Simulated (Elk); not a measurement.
Deep levels in BeS

```xyz
2
Lattice="0.0000 2.4352 2.4352 2.4352 0.0000 2.4352 2.4352 2.4352 0.0000" Properties=species:S:1:pos:R:3 pbc="T T T"
Be    0.0000    0.0000    0.0000
S     1.2176    1.2176    1.2176
```

Atoms are numbered in the order listed.

The cell is the one relaxed in the Materials Project (mp-422), not relaxed further here; entries there can be hypothetical.

Method: Elk 11.2.3 with local patches, DFT, PBE, all-electron APW+lo, Dirac cores, scalar-relativistic bands.

Sampling and basis: a Γ-centred 10×10×10 k mesh, Fermi–Dirac smearing of 0.0136 eV, R·Kmax = 8 on the mean sphere radius, lmax = 10, no spin polarisation; local orbitals for empty d or f shells were added to the species files; no run of a second program bears this one out, and levels, gaps and moments can depend on Elk's basis and start.

Levels are Kohn–Sham eigenvalues in eV below the valence-band top. Cores are solved by the Dirac equation on point nuclei, without Breit or QED terms; the bands are scalar-relativistic. These are initial-state values: measured binding energies are usually larger (except deep s levels of the heaviest atoms), while splittings and shifts carry over better.

Be1 (sphere radius 1.64 bohr, 2.60 e inside): 1s 99.09
S2 (sphere radius 2.01 bohr, 14.06 e inside): 1s 2398.0, 2s 204.26, 2p1/2 149.87, 2p3/2 148.60

Shifts from these values (positive: deeper below the valence-band top) under changes of the run:

| change | Be1 1s (eV) | S2 1s (eV) | S2 2p3/2 (eV) |
| --- | --- | --- | --- |
| volume scaled by 0.94 | ? | +0.01 | +0.05 |
| volume scaled by 0.98 | -0.06 | 0.00 | +0.01 |
| volume scaled by 1.01 | +0.03 | 0.00 | -0.01 |
| volume scaled by 1.04 | +0.13 | 0.00 | -0.02 |
| volume scaled by 0.96 | ? | 0.00 | +0.03 |
| volume scaled by 0.99 | -0.03 | 0.00 | +0.01 |
| volume scaled by 1.02 | +0.06 | 0.00 | -0.01 |
| volume scaled by 1.06 | +0.19 | 0.00 | -0.03 |

Q: Give the missing entry: row "volume scaled by 0.94", column "Be1 1s (eV)".

A: -0.19.

Q: Give the missing entry: row "volume scaled by 0.96", column "Be1 1s (eV)".

A: -0.13.

Timing: 9 timed runs behind this (inputs of 2 atoms) took 1.7 to 2.4 min of wall time each (median 2 min), on one thread of Arm Neoverse N1. Launch command: `OMP_NUM_THREADS=1 elk`. The hosts were shared with other jobs, which can slow a run.
